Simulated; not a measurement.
**Structures of FeP2: which is lowest?**

Plane-wave DFT with scalar-relativistic PAW potentials, cutoff 420 eV, Γ-centred meshes chosen by cell and gap, Gaussian smearing with energies taken to zero width. Every cell was relaxed (cell and atoms) in a run of its own, within the symmetry of its start. Functional: PBE.

Relaxed structures (starts from databases or built by putting these elements on another compound's sites):
A. R-3m, 3 atoms in the computed cell, a = 3.755 Å, c = 9.465 Å; sites (symmetry × multiplicity) Fe -3m × 3, P 3m × 6; start: built
B. Pnnm, 6 atoms in the computed cell, a = 4.959 Å, b = 5.643 Å, c = 2.723 Å; sites (symmetry × multiplicity) Fe ..2/m × 2, P ..m × 4; start: database

Problem. Rank them by energy. Could pressure change the order?

Solution.
| structure | group | E − E(lowest) (meV/atom) | V (Å³/atom) | gap on mesh (eV) |
| --- | --- | --- | --- | --- |
| B | Pnnm | 0.0 | 12.70 | 0.43 |
| A | R-3m | 333 | 12.84 | 0.00 |

B is lowest, 333 meV/atom under A. The lowest is also the densest of these, so pressure wouldn't bring one of the others in at first order. Other structures may lie lower than all of these, and vibrations aren't counted.

Spin polarisation was left out, and a magnetic state may lie lower.

Time and hardware: of two timed runs behind this (PBE cell relaxation; inputs of 3 to 6 atoms), the shorter took 62 s of wall time and the longer 77 s, on one thread of Intel Xeon 6975P-C (Granite Rapids). Launch command: `dft run input.yaml --threads 1 --pin off --max-ram 2560MiB --backend cpu --events-out ev --progress --plain --runs-dir out`. The hosts were shared with other jobs. The program was a development build.
